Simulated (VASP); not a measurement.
A run of VASP 6.6.1 is set up as follows.

INCAR

```
  PREC = Accurate
  ENCUT = 600
  EDIFF = 1E-8
  ISMEAR = 0
  SIGMA = 0.03
  LREAL = F
  LASPH = T
  NELM = 80
  ALGO = Fast
  ISIF = 2
  LWAVE = F
  LCHARG = F
  GGA = PS
  LEPSILON = T
  KPAR = 2
```

The input KPOINTS:

```
regular mesh
0
Gamma
  15 15 7
```

Contents of POSCAR:

```
GaP                                     
1.0
    3.8318552227      0.0000000000      0.0000000000
   -1.9159276113      3.3184839664      0.0000000000
    0.0000000000      0.0000000000      6.3160792102
  Ga              P             
     2     2
Direct
     0.6666666699999979    0.3333333300000021    0.5000455931835290
     0.3333333300000021    0.6666666699999979    0.0000455931835290
     0.6666666699999979    0.3333333300000021    0.8739544068164662
     0.3333333300000021    0.6666666699999979    0.3739544068164662
```

Potentials or basis: VASP PAW PBE potentials, release 64 (Ga_d, P).

Command:

```bash
$ cat potpaw_PBE.64/Ga_d/POTCAR potpaw_PBE.64/P/POTCAR > POTCAR
$ mpirun -np 2 vasp_std > vasp.out
```

What does it give for the electronic dielectric tensor (diagonal)?

10.23, 10.23, 10.66.

Estimate the Born charges (mean of the diagonal).

Ga +2.07; P -2.07 e.

Predict the band gap on the k mesh.

1.29 eV, direct.

Born effective charge tensors (e):
atom 1, Ga
```
2.01 0.00 0.00
0.00 2.01 0.00
0.00 0.00 2.18
```
atom 2, Ga
```
2.01 0.00 0.00
0.00 2.01 0.00
0.00 0.00 2.18
```
atom 3, P
```
-2.01  0.00  0.00
 0.00 -2.01  0.00
 0.00  0.00 -2.18
```
atom 4, P
```
-2.01  0.00  0.00
 0.00 -2.01  0.00
 0.00  0.00 -2.18
```

Caveat: an odd mesh through Γ misses points on the zone boundary, where band edges often lie. As with any semilocal functional, this PBEsol gap is likely too small.

Cost: the VASP run behind this (4 atoms in its input) needed 21 min of wall time on 2 MPI ranks of Intel Xeon Platinum 8488C (Sapphire Rapids). The host was shared with other jobs, which can slow a run.
